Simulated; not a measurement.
# ScGa3: further runs on the relaxed cell

One table from this session's results is given with a row withheld; the runs are named, their logs left out.

Method: DFT r2SCAN, scalar-relativistic, plane waves, PAW.

1 further run of the same task is left out (set aside as unsound or not needed).

**The structure to begin with**

Symmetry: Pm-3m, No. 221, cubic system. Conventional cell: a = 4.075 Å, b = 4.075 Å, c = 4.075 Å, α = 90.00°, β = 90.00°, γ = 90.00°. Sc (site symmetry m-3m) is surrounded by 12 Ga at 2.88 Å. Around Ga (site symmetry 4/mmm) lie 4 Sc at 2.88 Å and 8 Ga at 2.88 Å.

As a file:

```cif
data_structure
_symmetry_space_group_name_H-M 'Pm-3m'
_symmetry_Int_Tables_number 221
_cell_length_a 4.0754
_cell_length_b 4.0754
_cell_length_c 4.0754
_cell_angle_alpha 90.000
_cell_angle_beta 90.000
_cell_angle_gamma 90.000
_cell_volume 67.69
loop_
_atom_site_label
_atom_site_type_symbol
_atom_site_symmetry_multiplicity
_atom_site_Wyckoff_symbol
_atom_site_fract_x
_atom_site_fract_y
_atom_site_fract_z
_atom_site_occupancy
Sc1 Sc 1 a 0.00000 0.00000 0.00000 1
Ga1 Ga 3 c 0.00000 0.50000 0.50000 1
```

This cell was relaxed beforehand with the same method: volume 16.92 Å³/atom, gap on the mesh none (metal).

The first run:

The input, input.yaml:

```yaml
crystal:
  lattice:
    - [4.0754392127, 0.0, 0.0]
    - [0.0, 4.0754392127, 0.0]
    - [0.0, 0.0, 4.0754392127]
  atoms:
    - { symbol: Sc, position: [0.0, 0.0, 0.0] }
    - { symbol: Ga, position: [0.0, 0.5, 0.5] }
    - { symbol: Ga, position: [0.5, 0.0, 0.5] }
    - { symbol: Ga, position: [0.5, 0.5, 0.0] }
basis:
  ecutwfc: 500
kpoints:
  mp_grid: { grid: [10, 10, 10] }
  band_path:
    path:
      - [[0.0, 0.0, 0.0], [0.0, 0.5, 0.0], [0.5, 0.5, 0.0], [0.0, 0.0, 0.0], [0.5, 0.5, 0.5], [0.0, 0.5, 0.0]]
      - [[0.5, 0.5, 0.5], [0.5, 0.5, 0.0]]
    npoints: 14
hamiltonian:
  xc: r2scan
scf:
  occupations: { method: gaussian, width: 0.1 }
  n_extra_bands: 10
output:
  forces: true
  stress: true
  eigenvalues: true
  populations: true
  dos: { projected: true, de: 0.02, nscf_kmesh: { grid: [15, 15, 15] } }
  bader: true
  write_density: true
  write_potential: true
  elf: true
  volumetric_format: npy
```

On the command line:

```
> dft run input.yaml --threads 1 --pin off --max-ram 2560MiB --backend cpu --events-out ev --progress --plain --runs-dir out
```

Among the steps run: Static run: bands, density of states and charges; Back to the database's cell; Point at V/V0 = 0.97; Point at V/V0 = 1.03; The cell scaled to 0.94 of its volume; The cell scaled to 1.06 of its volume; Volume × 0.91; The cell scaled to 1.10 of its volume; Volume × 0.88.

One table of the session follows, with a row left open; its other results are not shown here.

It belongs to the step «Fit of the equation of state». 

| volume (Å³/atom) | energy above the lowest point (meV/atom) | pressure (GPa) |
| --- | --- | --- |
| 14.892 | 78.0 | 13.73 |
| 15.399 | 41.7 | 9.41 |
| 15.907 | 17.7 | 5.84 |
| 16.415 | 4.2 | 2.72 |
| 16.922 | 0.0 | -0.03 |
| 17.430 | 4.0 | -2.36 |
| 17.938 | ? | ? |
| 18.615 | 37.9 | -6.48 |

Estimate the missing values for volume (Å³/atom) = 17.938.

Worked estimate for «energy above the lowest point (meV/atom)». A straight line through the neighbours (17.430, 4.0) and (18.615, 37.9) gives 4.0 + (37.9 − 4.0) × (17.938 − 17.430) / (18.615 − 17.430) = 18.5; a parabola fitted to 3 rows on both sides gives 14.3.

As computed: energy above the lowest point (meV/atom): 14.8; pressure (GPa): -4.33. In «energy above the lowest point (meV/atom)» the line misses by +3.7 and the parabola by -0.5.

Wall times with 4 atoms in the input, where recorded: r2SCAN single point (9 runs), 35 s to 2.3 min each; r2SCAN cell relaxation, 2.5 min. They ran on one thread of Intel Xeon at 2.5 GHz (Skylake/Cascade Lake). This isn't a like-for-like benchmark. The hosts were shared with other jobs. The program was a development build.
